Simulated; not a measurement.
# BiBrO (P4/nmm): reference runs

Reference runs on BiBrO: the cell as given and a disturbed copy.

Program: an electronic-structure code. These are calculated values, not measurements. Logs are shortened: lines on timing, memory, paths and dates and some standing lists are left out, and cuts for length are marked.

## Step 1: The crystal as given

The structure is tetragonal, space group P4/nmm (No. 129). The conventional cell has a = 3.916 Å, b = 3.916 Å, c = 8.077 Å, α = 90.00°, β = 90.00°, γ = 90.00°. Bi (site symmetry 4mm) is surrounded by 4 O at 2.32 Å. Br (site symmetry 4mm) is surrounded by 4 Bi at 3.18 Å and 4 O at 3.42 Å. Around O (site symmetry -4m2) lie 4 Bi at 2.32 Å.

## Step 2: Single point, PBE

The input, input.yaml:

```yaml
crystal:
  lattice:
    - [3.916, 0.0, 0.0]
    - [0.0, 3.916, 0.0]
    - [0.0, 0.0, 8.077]
  atoms:
    - { symbol: Bi, position: [0.5, 0.0, 0.846] }
    - { symbol: Bi, position: [0.0, 0.5, 0.154] }
    - { symbol: Br, position: [0.5, 0.0, 0.347] }
    - { symbol: Br, position: [0.0, 0.5, 0.653] }
    - { symbol: O, position: [0.5, 0.5, 0.0] }
    - { symbol: O, position: [0.0, 0.0, 0.0] }
hamiltonian:
  xc: pbe
  pseudopotentials: { kind: paw }
kpoints:
  mp_grid: { grid: [7, 7, 4] }
scf:
  occupations: { method: fermi_dirac, width: 0.05 }
output:
  forces: true
  stress: true
  eigenvalues: true
  write_density: true
  write_potential: true
  elf: true
  volumetric_format: npy
```

Potentials or basis: built-in PAW.

On the command line:

```console
$ dft run input.yaml --threads 2 --pin off --max-ram 5120MiB --backend cpu --events-out ev --progress --plain --runs-dir out
```

The log of the run:

```text
Warning: RAYON_NUM_THREADS=2 ignored (pool sized by the plan → 2); use --threads N
Engine: dft, x86_64-unknown-linux-gnu
Pseudopotentials: kind: paw
Pseudopotential: Bi, paw, valence charge 15, recommended cutoff 420 eV (normal), Bi.paw
Pseudopotential: Br, paw, valence charge 7, recommended cutoff 420 eV (normal), Br.paw
Pseudopotential: O, paw, valence charge 6, recommended cutoff 420 eV (normal), O.paw
Functional definition: PBE
  parameter kappa = 0.804
  parameter beta = 0.06672455060314922
  exchange = pbe_x(kappa = kappa, mu = beta*pi^2/3)
  correlation = pbe_c(beta = beta)
Crystal: 6 atoms, lattice volume = 123.861 Å³
Basis set: ecut = 420 eV, 2419 PW (Γ), exchange–correlation on 54×54×108 points (8 copies of the dense FFT grid, shifted against one another)
Bands: 34, of which v1, the nominal top of the filled ones, is band 28 counted from 1 (27 counted from 0)
Symmetry: 16 space group operations
Space group: P4/nmm (ITA 129), of the structure as read, at distance tolerance 5.0e-5 Å
k-points: 30 of 196
Non-local potential: Bi, projectors of the file, l = 0: 2, l = 1: 2, l = 2: 2, l = 3: 2
Non-local potential: Br, projectors of the file, l = 0: 2, l = 1: 2, l = 2: 2
Non-local potential: O, projectors of the file, l = 0: 2, l = 1: 2, l = 2: 1
PAW form: soft (Blöchl's): semilocal exchange-correlation on the pseudo side does not see the compensation charge
PAW one-centre angular grid: Bi, 590 points (default); XC on 64 Gauss nodes
PAW one-centre angular grid: Br, 110 points (default); XC on 64 Gauss nodes
PAW one-centre angular grid: O, 110 points (default); XC on 64 Gauss nodes
Initial density: superposition of atomic densities (neutral atoms: chi_scale 0, normalization atom), corrected by the library's trained network
Initial wavefunctions: pseudopotential atomic-orbital guess
Functional: x = pbe(κ = 0.804, μ = 0.2195149727645171), c = pbe(β = 0.06672455060314922)
SCF iter   1: F=—  HF=-31496.004692 eV  |F-HF|=—  |Δ(HF+E_count)|=         —  Δρ=1.42e-3  dr2=2.56e-3  ethr=1.77e-3  ⟨swp⟩=6.9  Hψ=4744  notcnv=0
preconditioner: auto → Resta (q_TF=auto, 2.390 Å⁻¹)  ε∞=3.3  [insulator: Δε(μ)=2.165 eV  Ē_g=16.484 eV  σ=0.050 eV  W_gap=1.00  n_scr=30 (ndim 8)  ℏωp=25.0 eV  f_vac=0.002  D(μ)=0.00/eV (n_scr^D=0)  ε∞_Penn≈3.3]
SCF iter   2: F=—  HF=-31496.004276 eV  |F-HF|=—  |Δ(HF+E_count)|=   4.16e-4  Δρ=8.17e-4  dr2=1.21e-3  ethr=4.57e-6  ⟨swp⟩=3.0  Hψ=2434  notcnv=0  defer=3
SCF iter   3: F=—  HF=-31496.004728 eV  |F-HF|=—  |Δ(HF+E_count)|=   4.52e-4  Δρ=3.68e-4  dr2=1.81e-4  ethr=2.15e-6  ⟨swp⟩=2.6  Hψ=1669  notcnv=0  defer=3
SCF iter   4: F=—  HF=-31496.004688 eV  |F-HF|=—  |Δ(HF+E_count)|=   3.99e-5  Δρ=1.25e-4  dr2=1.90e-5  ethr=3.24e-7  ⟨swp⟩=2.7  Hψ=1682  notcnv=0  defer=3
SCF iter   5: F=—  HF=-31496.004679 eV  |F-HF|=—  |Δ(HF+E_count)|=   9.08e-6  Δρ=1.56e-5  dr2=2.82e-7  ethr=3.39e-8  ⟨swp⟩=3.0  Hψ=1868  notcnv=0  defer=3
SCF iter   6: F=-31496.004679 eV  HF=-31496.004679 eV  |F-HF|=3.59e-9  |Δ(HF+E_count)|=   1.69e-7  Δρ=2.34e-6  dr2=1.53e-8  ethr=1.79e-10  ⟨swp⟩=14.8  Hψ=8649  notcnv=0
SCF 1 converged in 6 iterations: F = -31496.004679 eV  dr2 = 1.53e-8
SCF converged after 6 iterations
Free energy (F): -31496.004679 eV
Harris-Foulkes:  -31496.004679 eV  (|F-HF|=3.59e-9)
Internal energy: -31496.004679 eV  (E = F + TS)
E sigma→0 (E₀):  -31496.004679 eV
Fermi energy:    8.771582 eV
--- Per-component energies (eV) ---
  E_band       = -223.176752
  E_kinetic    = 1220.649495
  E_local      = -5442.228856  (includes V_loc(G=0)·N_el)
  E_nonlocal   = 1365.854629
  E_hartree    = 1993.847522
  E_xc         = -982.150892
  E_vxc        = -687.459561  (∫ρ·V_xc dr)
  E_paw        = -26135.550626  (= ΣΔE_a)
  E_vpaw       = -667.694605  (= ΣTr[D̂ρ^β])
  E_aug_tail   = 0.004049  (compensation charges beyond the density's cutoff)
  E_ewald      = -3516.430001
  E_smearing   = -0.000000  (= −TS)
  E_closure    = 0.000000  (closes the sum)
  Σ components = -31496.004679   (vs F -31496.004679, Δ=0.00e0)
--- Forces (eV/Å), atoms counted from 1 ---
  atom   1  Bi    -0.00000000     0.00000000    -0.40872454
  atom   2  Bi     0.00000000     0.00000000     0.40872454
  atom   3  Br     0.00000000     0.00000000    -0.01326955
  atom   4  Br    -0.00000000     0.00000000     0.01326955
  atom   5  O     -0.00000000     0.00000000     0.00000000
  atom   6  O      0.00000000     0.00000000    -0.00000000
  max |Σ_I F_I| component: 2.78e-17 eV/Å
--- Stress (GPa, compression-positive) ---
        4.002314       0.000000      -0.000000
        0.000000       4.002314       0.000000
       -0.000000       0.000000       3.868863
  P = ⅓ Tr σ = 3.9578 GPa (39.578 kbar)
--- Band table (eV; the first three rows and the last of 30) ---
  k-point 0: bands = ["-14.6348", "-14.4369", "-14.4369", "-14.4281", "-14.4243", "-14.3952", "-14.3753", "-14.3660", "-14.3660", "-14.3467", "-11.0695", "-8.5714", "-6.0562", "-5.8356", "-1.9273", "0.3539", "2.8633", "2.8633", "5.6516", "5.8036", "5.8036", "5.9002", "6.4945", "6.5539", "6.5539", "6.8244", "6.8244", "6.9304", "10.0054", "10.9295", "12.5988", "12.5988", "14.2604", "14.2604"]
  k-point 1: bands = ["-14.6348", "-14.4369", "-14.4369", "-14.4281", "-14.4244", "-14.3952", "-14.3753", "-14.3661", "-14.3661", "-14.3467", "-11.0689", "-8.5714", "-6.1550", "-5.7253", "-1.9335", "0.3303", "2.8682", "2.8682", "5.6512", "5.7715", "5.7751", "5.7751", "6.4253", "6.4253", "6.5845", "7.0035", "7.0035", "7.1902", "9.8812", "10.5826", "12.5129", "12.5129", "14.3000", "14.3000"]
  k-point 2: bands = ["-14.6347", "-14.4369", "-14.4369", "-14.4281", "-14.4243", "-14.3951", "-14.3753", "-14.3661", "-14.3661", "-14.3467", "-11.0682", "-8.5714", "-6.2179", "-5.6507", "-1.9399", "0.3069", "2.8733", "2.8733", "5.6510", "5.6753", "5.7452", "5.7452", "6.3572", "6.3572", "6.6783", "7.1244", "7.1244", "7.4412", "9.8106", "10.1786", "12.4304", "12.4304", "14.3356", "14.3356"]
  k-point 29: bands = ["-14.6201", "-14.6118", "-14.4106", "-14.4079", "-14.3704", "-14.3694", "-14.3645", "-14.3644", "-14.3603", "-14.3560", "-9.4750", "-9.3306", "-5.4249", "-5.3963", "-2.4552", "-2.3040", "2.8423", "3.0692", "4.2030", "4.7817", "5.2537", "5.5568", "5.6233", "5.7377", "6.4630", "6.5640", "6.6309", "6.6383", "11.2754", "11.8048", "12.8507", "13.2490", "13.3387", "13.5136"]
```

It took 6.1 s on 2 threads of Intel Xeon at 2.70GHz, shared host; peak memory 0.46 GiB.

Results:

* Free energy: -31496.0047 eV
* Pressure: 4.0 GPa
* Largest force: 0.409 eV/Å
* Band gap on the k mesh: 2.18 eV, indirect (least direct gap 2.37 eV)

Forces in eV/Å, atoms in the order of the input:
```
Bi   0.000  0.000 -0.409
Bi   0.000  0.000  0.409
Br   0.000  0.000 -0.013
Br   0.000  0.000  0.013
O    0.000  0.000  0.000
O    0.000  0.000  0.000
```

Caveat: odd divisions of the mesh miss points on the zone boundary, where band edges often lie, so the gap on the mesh can be too wide; spin-orbit coupling is left out, which as a rule narrows the gap of such compounds by several tenths of an eV.

## Step 3: Single point, PBE (atoms moved at random, drawn with an rms of 0.05 Å)

The input, input.yaml:

```yaml
crystal:
  lattice:
    - [3.916, 0.0, 0.0]
    - [0.0, 3.916, 0.0]
    - [0.0, 0.0, 8.077]
  atoms:
    - { symbol: Bi, position: [0.498945, -0.001646, 0.839579] }
    - { symbol: Bi, position: [0.009309, 0.502605, 0.149458] }
    - { symbol: Br, position: [0.513071, -0.002303, 0.346012] }
    - { symbol: Br, position: [0.001209, 0.495859, 0.652511] }
    - { symbol: O, position: [0.501326, 0.502817, -0.005289] }
    - { symbol: O, position: [0.018116, 0.003909, -0.000453] }
hamiltonian:
  xc: pbe
  pseudopotentials: { kind: paw }
kpoints:
  mp_grid: { grid: [7, 7, 4] }
scf:
  occupations: { method: fermi_dirac, width: 0.05 }
output:
  forces: true
  stress: true
  eigenvalues: true
```

Potentials or basis: built-in PAW.

On the command line:

```console
$ dft run input.yaml --threads 2 --pin off --max-ram 5120MiB --backend cpu --events-out ev --progress --plain --runs-dir out
```

The log of the run:

```text
Warning: RAYON_NUM_THREADS=2 ignored (pool sized by the plan → 2); use --threads N
Engine: dft, x86_64-unknown-linux-gnu
Pseudopotentials: kind: paw
Pseudopotential: Bi, paw, valence charge 15, recommended cutoff 420 eV (normal), Bi.paw
Pseudopotential: Br, paw, valence charge 7, recommended cutoff 420 eV (normal), Br.paw
Pseudopotential: O, paw, valence charge 6, recommended cutoff 420 eV (normal), O.paw
Functional definition: PBE
  parameter kappa = 0.804
  parameter beta = 0.06672455060314922
  exchange = pbe_x(kappa = kappa, mu = beta*pi^2/3)
  correlation = pbe_c(beta = beta)
Crystal: 6 atoms, lattice volume = 123.861 Å³
Basis set: ecut = 420 eV, 2419 PW (Γ), exchange–correlation on 54×54×108 points (8 copies of the dense FFT grid, shifted against one another)
Bands: 34, of which v1, the nominal top of the filled ones, is band 28 counted from 1 (27 counted from 0)
Symmetry: 1 space group operations
Space group: P1 (ITA 1), of the structure as read, at distance tolerance 5.0e-5 Å
k-points: 99 of 196 (time reversal used)
Non-local potential: Bi, projectors of the file, l = 0: 2, l = 1: 2, l = 2: 2, l = 3: 2
[... 30 lines left out ...]
  E_hartree    = 1985.524596
  E_xc         = -982.106909
  E_vxc        = -687.402621  (∫ρ·V_xc dr)
  E_paw        = -26135.548540  (= ΣΔE_a)
  E_vpaw       = -667.693981  (= ΣTr[D̂ρ^β])
  E_aug_tail   = 0.004034  (compensation charges beyond the density's cutoff)
  E_ewald      = -3525.249579
  E_smearing   = -0.000000  (= −TS)
  E_closure    = -0.000000  (closes the sum)
  Σ components = -31495.982333   (vs F -31495.982333, Δ=0.00e0)
--- Forces (eV/Å), atoms counted from 1 ---
  atom   1  Bi     0.12806397     0.06126417    -0.09637041
  atom   2  Bi    -0.04952286     0.00655628     0.48937083
  atom   3  Br    -0.06844981     0.03027586    -0.03603223
  atom   4  Br     0.09998776     0.04834014    -0.07456694
  atom   5  O      0.32021466    -0.05707000    -0.00247750
  atom   6  O     -0.43029436    -0.08936542    -0.27991843
  max |Σ_I F_I| component: 5.32e-6 eV/Å
--- Stress (GPa, compression-positive) ---
        3.763851      -0.009239      -0.749692
       -0.009239       4.221129      -0.135377
       -0.749692      -0.135377       3.670951
  P = ⅓ Tr σ = 3.8853 GPa (38.853 kbar)
--- Band table (eV; the first three rows and the last of 99) ---
  k-point 0: bands = ["-14.6283", "-14.4596", "-14.4494", "-14.4452", "-14.4093", "-14.4030", "-14.3552", "-14.3364", "-14.3353", "-14.3012", "-11.0207", "-8.5332", "-6.1234", "-5.8136", "-1.9217", "0.3516", "2.8842", "2.9479", "5.6614", "5.7902", "5.8746", "5.9069", "6.4824", "6.4930", "6.5050", "6.8304", "6.8586", "6.9619", "10.0224", "10.9321", "12.5638", "12.6621", "14.2073"]
  k-point 1: bands = ["-14.6283", "-14.4596", "-14.4494", "-14.4452", "-14.4093", "-14.4030", "-14.3552", "-14.3364", "-14.3353", "-14.3012", "-11.0200", "-8.5332", "-6.2037", "-5.7219", "-1.9273", "0.3269", "2.8893", "2.9533", "5.6557", "5.7383", "5.7602", "5.8912", "6.3822", "6.4057", "6.5891", "6.9991", "7.0047", "7.1990", "9.8953", "10.5958", "12.4746", "12.5773", "14.2452"]
  k-point 2: bands = ["-14.6283", "-14.4596", "-14.4493", "-14.4452", "-14.4093", "-14.4030", "-14.3552", "-14.3364", "-14.3353", "-14.3012", "-11.0193", "-8.5332", "-6.2609", "-5.6532", "-1.9330", "0.3025", "2.8945", "2.9589", "5.6371", "5.6580", "5.7280", "5.8583", "6.3270", "6.3534", "6.6840", "7.1143", "7.1184", "7.4358", "9.8161", "10.2082", "12.3902", "12.4958", "14.2796"]
  k-point 98: bands = ["-14.5897", "-14.5490", "-14.4451", "-14.4315", "-14.4225", "-14.3769", "-14.3668", "-14.3375", "-14.3236", "-14.3139", "-9.9054", "-9.3237", "-5.6965", "-5.4775", "-2.0599", "-1.4930", "2.9197", "3.3455", "4.3397", "4.5232", "4.9379", "5.4127", "6.3008", "6.4092", "6.7331", "6.8831", "7.2338", "7.3686", "11.4423", "11.8757", "12.4183", "12.6771", "13.3646"]
```

It took 16 s on 2 threads of Intel Xeon at 2.70GHz, shared host; peak memory 0.59 GiB.

Results:

| Item | Value |
| --- | --- |
| Free energy | -31495.9823 eV |
| Pressure | 3.9 GPa |
| Largest force | 0.521 eV/Å |
| Band gap on the k mesh | 2.17 eV, indirect (least direct gap 2.38 eV) |

Forces in eV/Å, atoms in the order of the input:
```
Bi   0.128  0.061 -0.096
Bi  -0.050  0.007  0.489
Br  -0.068  0.030 -0.036
Br   0.100  0.048 -0.075
O    0.320 -0.057 -0.002
O   -0.430 -0.089 -0.280
```

Stress tensor (GPa, compression positive):
```
 3.76 -0.01 -0.75
-0.01  4.22 -0.14
-0.75 -0.14  3.67
```

Levels at points of the mesh, in eV from the valence-band top:
```csv
k point,band 25,band 26,band 27,band 28,band 29,band 30,band 31,band 32
"(0.00, 0.00, 0.00)",-1.14,-0.81,-0.78,-0.68,2.38,3.29,4.92,5.02
"(0.00, 0.00, -0.50)",-0.96,-0.53,-0.52,-0.21,2.17,2.56,4.75,4.85
```

Caveat: odd divisions of the mesh miss points on the zone boundary, where band edges often lie, so the gap on the mesh can be too wide; spin-orbit coupling is left out, which as a rule narrows the gap of such compounds by several tenths of an eV.
